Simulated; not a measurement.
# Sb2Pd: further runs on the relaxed cell

An exercise on one series of results from a longer session: the logs are not shown, and one member is left open.

Program: an electronic-structure code. Level of theory: DFT PBE, scalar-relativistic, plane waves, PAW. These are calculated values, not measurements.

## The starting structure

Symmetry: Pa-3, No. 205, cubic system. The conventional cell has a = 6.567 Å, b = 6.567 Å, c = 6.567 Å, α = 90.00°, β = 90.00°, γ = 90.00°. Sb (site symmetry 3) has 3 Pd at 2.72 Å and 1 Sb at 2.88 Å as nearest neighbours. Around Pd (site symmetry -3) lie 6 Sb at 2.72 Å.

Coordinates:

```xyz
12
Lattice="6.5671 0.0000 0.0000 0.0000 6.5671 0.0000 0.0000 0.0000 6.5671" Properties=species:S:1:pos:R:3 pbc="T T T"
Sb    2.4527    2.4527    2.4527
Sb    0.8308    4.1144    5.7362
Sb    5.7362    0.8308    4.1144
Sb    4.1144    5.7362    0.8308
Sb    4.1144    4.1144    4.1144
Sb    5.7362    2.4527    0.8308
Sb    0.8308    5.7362    2.4527
Sb    2.4527    0.8308    5.7362
Pd    0.0000    0.0000    0.0000
Pd    3.2835    0.0000    3.2835
Pd    3.2835    3.2835    0.0000
Pd    0.0000    3.2835    3.2835
```

It is the result of an earlier relaxation at this level (volume 23.60 Å³/atom; gap on the mesh: none (metal)).

The first run:

Contents of input.yaml:

```yaml
crystal:
  lattice:
    - [6.5670788353, 0.0, 0.0]
    - [0.0, 6.5670788353, 0.0]
    - [0.0, 0.0, 6.5670788353]
  atoms:
    - { symbol: Sb, position: [0.3734834873, 0.3734834873, 0.3734834873] }
    - { symbol: Sb, position: [0.1265165127, 0.6265165127, 0.8734834873] }
    - { symbol: Sb, position: [0.8734834873, 0.1265165127, 0.6265165127] }
    - { symbol: Sb, position: [0.6265165127, 0.8734834873, 0.1265165127] }
    - { symbol: Sb, position: [0.6265165127, 0.6265165127, 0.6265165127] }
    - { symbol: Sb, position: [0.8734834873, 0.3734834873, 0.1265165127] }
    - { symbol: Sb, position: [0.1265165127, 0.8734834873, 0.3734834873] }
    - { symbol: Sb, position: [0.3734834873, 0.1265165127, 0.8734834873] }
    - { symbol: Pd, position: [0.0, 0.0, 0.0] }
    - { symbol: Pd, position: [0.5, 0.0, 0.5] }
    - { symbol: Pd, position: [0.5, 0.5, 0.0] }
    - { symbol: Pd, position: [0.0, 0.5, 0.5] }
basis:
  ecutwfc: 420
kpoints:
  mp_grid: { grid: [6, 6, 6] }
hamiltonian:
  xc: pbesol
scf:
  occupations: { method: gaussian, width: 0.1 }
output:
  forces: true
  stress: true
  eigenvalues: true
relax:
  adjacent_minimum: "off"
  f_tol: 0.005
  max_steps: 50
  cell: { stress_tol: 0.05 }
```

Command:

```console
$ dft run input.yaml --threads 4 --pin off --max-ram 10240MiB --backend cpu --events-out ev --progress --plain --runs-dir out
```

Among the steps run: The cell under PBEsol; Relaxing with PBE+D3(BJ); Relaxing with LDA; Relaxing with r2SCAN.

One of the session's tables, all rows but one given; the rest of the session is left out.

It belongs to the step «One structure, several functionals». 

```
functional  a (Å)  b (Å)  c (Å)  volume (Å³/atom)
       PBE  6.567  6.567  6.567             23.60
    PBEsol  6.464  6.464  6.464             22.51
PBE+D3(BJ)  6.477  6.477  6.477             22.64
       LDA  6.416  6.416  6.416             22.01
    r2SCAN      ?      ?      ?                 ?
```

**Question.** Estimate the row for r2SCAN.

As computed: a (Å): 6.524; b (Å): 6.524; c (Å): 6.524; volume (Å³/atom): 23.14. In the column «a (Å)» it lies between PBE+D3(BJ) (6.477) and PBE (6.567).

Wall times with 12 atoms in the input, where recorded: LDA cell relaxation, 65 s; PBE cell relaxation, 66 s; PBE+D3(BJ) cell relaxation, 66 s; PBEsol cell relaxation, 67 s; r2SCAN cell relaxation, 97 s. They ran on 4 threads of Arm Neoverse V2. The times give a sense of scale, and aren't a controlled comparison. The hosts were shared, so the times are rough. The program was a development build.
